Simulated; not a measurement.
## A point defect in GaN

Level of theory: DFT PBE, scalar-relativistic, plane waves, PAW. Run with 420 eV cutoff, 4×4×4 k-mesh, Gaussian smearing of 0.01 eV, collinear spin in charge 0 alone.

Host crystal, relaxed:

```
CELL_PARAMETERS angstrom
0.00000 2.27424 2.27424
2.27424 0.00000 2.27424
2.27424 2.27424 0.00000
ATOMIC_POSITIONS crystal
Ga 0.00000 0.00000 0.00000
N 0.75000 0.75000 0.75000
```

Supercell of 16 atoms, rows in host cell vectors: 0 -2 2; 0 0 2; -2 0 2. Atoms relax at the host's cell, keeping the symmetry that the supercell leaves at the site. The cell is small, so energies carry finite-size errors of tenths of an eV. The host's Kohn–Sham gap is 1.54 eV. Atoms are taken from and returned to the elements' standard states. Charged cells are corrected for image charges with the computed static dielectric tensor (mean 11.0) and aligned with the host's potential at far atoms (alignment terms reach 0.27 eV; the program doubts the alignment in some charges, where it is up to 0.27 eV). No band-filling term is added, and the Fermi level counts from the host's valence band top.

Starting moments were lost in some runs.

The defect is a foreign atom on a N site at (0.750, 0.750, 0.750) of the host cell.

| charge | E_f at the valence band top (eV) | over the neutral state (eV) | moment (μB) | largest move (Å) | atoms near the site |
| --- | --- | --- | --- | --- | --- |
| +1 | 3.39 | 0.11 | 0.00 | 0.03 | 4 Ga at 2.00 Å |
| 0 | 3.28 | 0.00 | 0.03 | 0.00 | 4 Ga at 1.97 Å |
| -1 | 4.00 | 0.72 | 0.00 | 0.04 | 4 Ga at 1.93 Å |

Among the charges computed the stable one is 0 at the valence band top, changing to -1 at 0.72 eV. In charge +1 the extra carrier would gain by moving to a band edge of the host, so it isn't bound in the gap. In charge +1, 0 the cell has partly filled bands: a level of the defect may be part filled, the carrier may sit in the host's bands, or levels may cross between the k points, so transitions that involve it are doubtful.

Q: Which element is it? Judge by the nearest distance in charge 0 and covalent radii.
A. Fe
B. Mo
C. I
D. C
E. Sb

A: D. The nearest neighbour is Ga at 1.97 Å, and the summed covalent radii with Ga are 1.98 Å for C, 2.54 Å for Fe, 2.61 Å for I, 2.76 Å for Mo, 2.61 Å for Sb, so C fits best. Bonds can miss such sums by a tenth of an ångström or more.

This zinc-blende form isn't the usual stable structure of the compound.

Time and hardware: 7 of the runs behind this (inputs of 2 to 16 atoms) took 2.5 to 28 s of wall time each (median 8.3 s), on 1 to 4 threads of Arm Neoverse V1 or Intel Xeon 6975P-C (Granite Rapids), where recorded. Of these: PBE single point, 4.9 s on 4 threads; PBE relaxation (3 runs), 8.3 to 17 s each on 4 threads. The times give a sense of scale, and aren't a controlled comparison. Some machines were shared, and the program was a development build.
